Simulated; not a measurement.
The system is EuMn2P2.

```
Eu Mn P
1.0
     4.14300    0.00000    0.00000
    -2.07150    3.58794    0.00000
     0.00000    0.00000    7.03400
Eu Mn P
1 2 2
Direct
  0.00000 0.00000 0.00000
  0.66667 0.33333 0.38000
  0.33333 0.66667 0.62000
  0.66667 0.33333 0.74000
  0.33333 0.66667 0.26000
```

Base run:

| Item | Value |
| --- | --- |
| Program | unnamed code |
| Functional | PBEsol |
| Potentials or basis | built-in PAW |
| Cutoff | 420 eV |
| Density cutoff | 1680 eV |
| k mesh | 8 × 8 × 4 |
| Occupations | fermi-dirac, width 0.05 eV |
| Spin | collinear spin, ferromagnetic start |
| Starting moments | [7.0, 4.0, 4.0, 0.0, 0.0] μB |
| Hubbard terms | Eu f U = 3 eV, Mn d U = 3 eV |

Its results: band gap on the k mesh none (metal or under the smearing width); pressure 0.2 GPa; net moment 16.59 μB per cell; site moments Eu +6.85; Mn +4.24; P -0.02 μB; largest force 0.487 eV/Å.

The run is repeated on the same cell with these changes: hubbard terms from Eu f U = 3 eV, Mn d U = 3 eV to Eu f U = 8 eV, Mn d U = 8 eV. What comes out?

Band gap on the k mesh none (metal or under the smearing width); pressure 6.1 GPa; net moment 16.97 μB per cell; site moments Eu +6.91; Mn +4.47; P -0.06 μB; largest force 0.776 eV/Å.

Caveats: the magnetic or orbital state may not be the lowest; spin-orbit coupling is left out, which moves the levels of the heavy elements; only a ferromagnetic start was run, and an antiferromagnetic order may lie lower in energy; the PAW data sets come from PBE, with cores solved anew for the run's functional, which leaves a small shift of forces and pressure.

Not every run made on this cell is shown here.

Time and hardware: of two timed runs behind this (PBEsol+U band structure; inputs of 5 atoms), the shorter took 15 s of wall time and the longer 16 s, on 2 threads of Intel Xeon 6975P-C (Granite Rapids). Launch command: `dft run input.yaml --threads 2 --pin off --max-ram 5632MiB --backend cpu --events-out ev --progress --plain --runs-dir out`. The hosts were shared with other jobs. The program was a development build.
